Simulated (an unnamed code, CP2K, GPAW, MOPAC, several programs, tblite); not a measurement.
## What each method gives for Ga2Ag2SeS3 (C2)

Ga2Ag2SeS3 (C2) from a database of computed structures, relaxed with r2SCAN in the unnamed code, was computed with several methods. The symmetry is C2 (No. 5, monoclinic); a = 11.993 Å, b = 5.763 Å, c = 5.876 Å, β = 118.6° in the conventional setting, 22.29 Å³ an atom. Around Ga lie 3 S at 2.29–2.30 Å and 1 Se at 2.40 Å; around Ag lie 3 S at 2.55–2.56 Å and 1 Se at 2.67 Å; around Se lie 2 Ga at 2.40 Å and 2 Ag at 2.67 Å; around S lie 2 Ga at 2.29–2.30 Å and 2 Ag at 2.55–2.56 Å; around S lie 2 Ga at 2.29 Å and 2 Ag at 2.55 Å. The values are computed, spin-unpolarised, and not measurements.

Space group C2 (No. 5). a = 11.993 Å, b = 5.763 Å, c = 5.876 Å, α = 90.00°, β = 118.57°, γ = 90.00°
```tsv
atom	site	symmetry	x	y	z
Ga	4c	1	0.1261	0.6197	0.8803
Ag	4c	1	0.1349	0.1368	0.3705
Se	2b	2	0.0000	0.8475	0.5000
S	4c	1	0.2512	0.8693	0.2083
S	2a	2	0.0000	0.4108	0.0000
```

Gaps and times are for a single point on this cell; volume and bulk modulus come from each method's own relaxation or energy curve at fixed shape, which is too stiff where a cell has free coordinates or axes. Times are rough, from shared hosts (Arm Neoverse V2), and each method has its own mesh and cell size. A double dagger marks a value from a curve with shape and coordinates held. PM6 (MOPAC) and PM7 (MOPAC): levels, charges or heat of formation failed a check of plausibility, so no values are given. A star marks a curve whose lowest point is an end point. PM6 (MOPAC), PM7 (MOPAC), GFN1-xTB (tblite), GFN2-xTB (tblite) treat a cluster of cells at its zone centre, which samples few k points: where these miss a band edge, the gap comes out too large for that reason alone. Gaps from k meshes are read at a limited set of points (mesh, symmetry points, PBE's band edges), so each method's own least gap may be somewhat smaller. xTB and the PM methods were fitted mostly to molecules, and can miss a solid's gap by electronvolts. Minimal bases can be far off for gaps. GLLB-SC's gap includes the derivative discontinuity. d marks a direct gap, i an indirect one (no mark: not told apart), a dash a value that wasn't computed or didn't pass its checks.

```tsv
method	kind	gap (eV)	own volume (Å³/atom)	bulk modulus (GPa)	atoms computed	processor time
GFN1-xTB (tblite)	tight binding	0.84	22.38‡	75‡	64	–
light PBE (260 eV, its own mesh)	light plane-wave	0.92 d	–	–	8	5.3 s
GFN2-xTB (tblite)	tight binding	1.36	24.51*‡	–	64	–
PM6 (MOPAC)	semi-empirical	–	–	–	64	–
PBE/SZV (CP2K)	small basis	0.45 d	23.49‡	76‡	8	–
PM7 (MOPAC)	semi-empirical	–	–	–	64	–
PBE/DZVP (CP2K)	small basis	0.88 d	23.19‡	63‡	8	–
PBE	semilocal	0.91 d	22.96	60‡	8	70 s
GLLB-SC (GPAW)	model potential	2.00	–	–	8	–
r2SCAN	semilocal	1.39 d	22.29	69‡	8	2.4 min
```

Against r2SCAN (1.39 eV) the nearest gap at the points sampled is that of GFN2-xTB (tblite) (-0.03 eV) and the farthest that of PBE/SZV (CP2K) (-0.94 eV). r2SCAN is only a yardstick of convenience: semilocal gaps usually lie below measured ones, which GLLB-SC and hybrids aim to mend.

Volumes against r2SCAN's: PBE +3.0 %.

Spin-orbit coupling is left out.
